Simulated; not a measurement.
OsRu: a run of the program with trial settings.

```yaml
crystal:
  lattice:
    - [2.7270104592, 0.0, 0.0]
    - [-1.3635052296, 2.3616603341, 0.0]
    - [0.0, 0.0, 4.30032006]
  atoms:
    - { symbol: Ru, position: [0.3333333333, 0.6666666667, 0.0] }
    - { symbol: Os, position: [0.6666666667, 0.3333333333, 0.5] }
basis:
  ecutwfc: 420
  ecutrho_ratio: 10
kpoints:
  mp_grid: { grid: [6, 6, 4] }
hamiltonian:
  xc: pbe
scf:
  occupations: { method: methfessel_paxton, width: 0.058 }
output:
  forces: true
  stress: true
  eigenvalues: true
```

Command:

```bash
dft run input.yaml --threads 1 --pin off --max-ram 1331MiB --backend cpu --events-out ev --progress --plain --runs-dir out
```

Output, shortened (HF is the Harris–Foulkes energy, dr2 the density residual in eV):

```text
Pseudopotential: Ru, paw, valence charge 16, recommended cutoff 420 eV (normal)
Pseudopotential: Os, paw, valence charge 16, recommended cutoff 420 eV (normal)
Crystal: 2 atoms, lattice volume = 27.695 Å³
Basis set: ecut = 420 eV, 537 PW (Γ), exchange–correlation on 60×60×96 points (8 copies of the dense FFT grid, shifted against one another)
Bands: 20, of which v1, the nominal top of the filled ones, is band 16 counted from 1 (15 counted from 0)
Symmetry: 12 space group operations
Space group: P-6m2 (ITA 187), of the structure as read, at distance tolerance 3.0e-5 Å
k-points: 21 of 144 (time reversal used)
Initial density: superposition of atomic densities, corrected by the library's trained network
SCF iter   1: HF=-17263.178668 eV  Δρ=1.03e-2  dr2=1.32e-2
SCF iter   2: HF=-17263.180205 eV  S|Δr|=    0.00e0  Δρ=4.34e-3  dr2=1.73e-3
SCF iter   3: HF=-17263.181142 eV  S|Δr|=    0.00e0  Δρ=1.09e-3  dr2=9.94e-5
SCF iter   4: HF=-17263.181216 eV  S|Δr|=    0.00e0  Δρ=1.20e-4  dr2=2.66e-6
SCF iter   5: F=-17263.181217 eV  HF=-17263.181217 eV  S|Δr|=    0.00e0  Δρ=2.01e-5  dr2=3.86e-8
SCF 1 converged in 5 iterations: F = -17263.181217 eV  dr2 = 3.86e-8
SCF converged after 5 iterations
Stability not checked: this state was not tested for a lower state beside it, because cold or Methfessel-Paxton smearing, or corrected tetrahedra, fill the levels in a way that the test cannot read (fill_not_monotonic; see scf.lower_state_search)
Free energy (F): -17263.181217 eV
E sigma→0 (E₀):  -17263.180780 eV
Entropy (-TS):   -0.001746 eV (-0.873 meV/atom)
Fermi energy:    24.941412 eV
--- Forces (eV/Å), atoms counted from 1 ---
  atom   1  Ru     0.00000000     0.00000000     0.00000000
  atom   2  Os     0.00000000    -0.00000000     0.00000000
--- Stress (GPa, compression-positive) ---
        7.135893       0.000000       0.000000
        0.000000       7.135893       0.000000
        0.000000       0.000000       1.039493
  P = ⅓ Tr σ = 5.1038 GPa (51.038 kbar)
```

These settings were drawn at random to show what each does; none of the numbers is a converged property of the crystal.

Time and hardware: of two timed runs behind this (PBE single point; inputs of 2 atoms), the shorter took 2.6 s of wall time and the longer 2.9 s, on one thread (processor not recorded). The program was a development build.
